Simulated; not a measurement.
Crystal: TaS2.

```
Ta S
1.0
     3.33852    0.00000    0.00000
    -1.66926    2.89124    0.00000
     0.00000    0.00000   12.55107
Ta S
2 4
Direct
  0.00000 0.00000 0.75000
  0.00000 0.00000 0.25000
  0.33333 0.66667 0.37347
  0.66667 0.33333 0.87347
  0.66667 0.33333 0.62653
  0.33333 0.66667 0.12653
```

The cell is a database's computed one.

Base run:

| Quantity | Value |
| --- | --- |
| Program | unnamed code |
| Functional | LDA |
| Potentials or basis | built-in PAW |
| Cutoff | 420 eV (not typed: the program's choice for these potentials) |
| k mesh | 7 × 7 × 3 |
| Occupations | fermi-dirac, width 0.05 eV |
| Spin | spin-orbit coupling, no magnetisation |

Its results: band gap on the k mesh none (metal or under the smearing width); pressure -5.5 GPa; largest force 0.264 eV/Å.

The run is repeated on the same cell with these changes: functional from LDA to PBE. What comes out?

Band gap on the k mesh none (metal or under the smearing width); pressure 1.4 GPa; largest force 0.200 eV/Å.

PBE binds less tightly than LDA, so the same cell stands under more pressure.

Caveats: the PAW data sets come from PBE, with cores solved anew for the run's functional, which leaves a small shift of forces and pressure (some runs); this functional lacks dispersion, which binds the layers, so the pressure and a relaxed spacing across them are unreliable (some runs).

Wall-clock times with 6 atoms in the input: LDA band structure with spin-orbit coupling, 3.2 min; PBE band structure with spin-orbit coupling, 3.4 min. They ran on 2 threads of Intel Xeon at 2.5 GHz (Skylake/Cascade Lake). Each time covers all that its run computed. The hosts were shared, and the program was a development build.
